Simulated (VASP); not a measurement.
GaAs:

```xyz
4
Lattice="3.9936 0.0000 0.0000 -1.9968 3.4586 0.0000 0.0000 0.0000 6.5861" Properties=species:S:1:pos:R:3 pbc="T T T"
As    1.9968    1.1529    5.7564
As    0.0000    2.3057    2.4633
Ga    1.9968    1.1529    3.2929
Ga    0.0000    2.3057    6.5860
```

Measurements of this composition are mostly on another form, of space group No. 216.

- Program: VASP 6.6.1
- Task: relaxation of cell and atoms
- Functional: PBEsol
- Dispersion: D3(BJ)
- Potentials or basis: VASP PAW PBE potentials, release 64 (As, Ga_d)
- Cutoff: 600 eV
- k mesh: 8 × 8 × 4
- Occupations: fermi-dirac, width 0.05 eV
- Spin: no spin polarisation

At the start: pressure -2.3 GPa; volume 22.74 Å³/atom.

How do energy, volume and symmetry change on relaxing?

Over 8 steps the energy falls by 5.3 meV/atom and the volume is 22.02 Å³/atom (-3.2 %); space group P6_3mc (No. 186, to 0.05 Å).

The path:
```csv
step,energy change (eV),largest force (eV/Å),pressure (GPa),volume (Å³)
1,0.0000,0.0052,-2.27,90.97
2,-0.0169,0.0070,1.03,86.79
3,-0.0213,0.0069,-0.01,88.05
4,-0.0213,0.0066,0.09,87.99
5,-0.0212,0.0002,-0.10,88.14
6,-0.0213,0.0050,0.07,88.06
7,-0.0213,0.0018,-0.06,88.09
8,-0.0213,0.0038,-0.02,88.08
```

Final structure:
```
CELL_PARAMETERS angstrom
3.95173 0.00000 0.00000
-1.97587 3.42230 0.00000
0.00000 0.00000 6.51261
ATOMIC_POSITIONS crystal
As 0.66667 0.33333 0.87396
As 0.33333 0.66667 0.37396
Ga 0.66667 0.33333 0.50004
Ga 0.33333 0.66667 0.00004
```

Caveat: the PAW data sets were made with another functional, which shifts forces and pressure a little.

Timing: the PBEsol+D3(BJ) cell relaxation behind this (4 atoms in its input) needed 3.9 min (wall time) on one MPI rank of Intel Xeon Platinum 8488C (Sapphire Rapids). The command was `mpirun -np 1 vasp_std > vasp.out`. The host was shared with other jobs.
